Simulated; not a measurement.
The calculation used DFT PBE, scalar-relativistic, plane waves, PAW. Cutoff 420 eV, Γ-centred meshes of about 0.25 Å⁻¹ or finer for metals and 0.3 Å⁻¹ for insulators (2π included), Gaussian smearing. No spin polarisation.

These are static total energies at zero pressure.

Two forms of RbZn4As3 were relaxed alike.

A.

```yaml
crystal:
  lattice:
    - [4.20588, 0.00000, 0.00000]
    - [0.00000, 4.20588, 0.00000]
    - [0.00000, 0.00000, 10.52041]
  atoms:
    - { symbol: Rb, position: [0.00000, 0.00000, 0.50000] }
    - { symbol: Zn, position: [0.00000, 0.50000, 0.84316] }
    - { symbol: Zn, position: [0.50000, 0.00000, 0.84316] }
    - { symbol: Zn, position: [0.00000, 0.50000, 0.15684] }
    - { symbol: Zn, position: [0.50000, 0.00000, 0.15684] }
    - { symbol: As, position: [0.00000, 0.00000, 0.00000] }
    - { symbol: As, position: [0.50000, 0.50000, 0.71084] }
    - { symbol: As, position: [0.50000, 0.50000, 0.28916] }
```

B.

```yaml
crystal:
  lattice:
    - [2.11190, 1.21931, 12.10249]
    - [-2.11190, 1.21931, 12.10249]
    - [0.00000, -2.43861, 12.10249]
  atoms:
    - { symbol: Rb, position: [0.50000, 0.50000, 0.50000] }
    - { symbol: Zn, position: [0.08233, 0.08233, 0.08233] }
    - { symbol: Zn, position: [0.91767, 0.91767, 0.91767] }
    - { symbol: Zn, position: [0.30401, 0.30401, 0.30401] }
    - { symbol: Zn, position: [0.69599, 0.69599, 0.69599] }
    - { symbol: As, position: [0.23624, 0.23624, 0.23624] }
    - { symbol: As, position: [0.76376, 0.76376, 0.76376] }
    - { symbol: As, position: [0.00000, 0.00000, 0.00000] }
```

Question: Which form is favoured at zero pressure, and by what margin per atom?

Answer: A is lower, by 17 meV/atom. A has space group P4/mmm (No. 123), 23.3 Å³/atom and no gap on its mesh; B has space group R-3m (No. 166), 23.4 Å³/atom and no gap. Counting As atoms around Rb and Zn (those within 1.25 times the shortest such distance or 1.15 times the sum of covalent radii; a plus sign parts nearer from farther groups; a slash parts the counts of unlike sites), A has Rb 8, Zn 4 and B has Rb 6, Zn 3+1/4. In A, around Rb lie 8 As at 3.71 Å, 8 Zn at 4.18 Å and 4 Rb at 4.21 Å; Zn has 4 As at 2.52–2.67 Å, 4 Zn at 2.97 Å, 1 Zn at 3.30 Å and 2 Rb at 4.18 Å; around As on a site of symmetry 4/mmm lie 8 Zn at 2.67 Å; 1 more site not described. In B, Rb is surrounded by 6 As at 3.51 Å and 6 Zn at 3.91 Å; around Zn on its first site lie 3 As at 2.50 Å, 1 As at 2.99 Å, 3 Zn at 3.11 Å and 3 Rb at 3.91 Å; around As on a site of symmetry 3m lie 4 Zn at 2.46–2.50 Å and 3 Rb at 3.51 Å; 2 more sites not described. Both come from trial cells of a structure search. A has the structure into which a measured cell (COD) relaxes.

The zero gap of P4/mmm, R-3m may come from the functional, which often closes small gaps, or the cell may be a true semimetal. With atoms moved at random, A came back, yet its phonons dip to 16i cm⁻¹, so its stability is open. Other cells relaxed within their symmetry can be saddle points.

Wall time of the runs, where recorded: PBE cell relaxation (4 runs, 8 atoms), 3.1 to 18 min each on one thread; PBE phonon run, 21 min on 3 threads. They ran on Arm Neoverse V1. Launch command of the longest: `dft run input.yaml --threads 3 --pin off --max-ram 7680MiB --backend cpu --events-out ev --progress --plain --runs-dir out`. Each time covers all that its run computed. The hosts were shared, so the times are rough. The program was a development build.
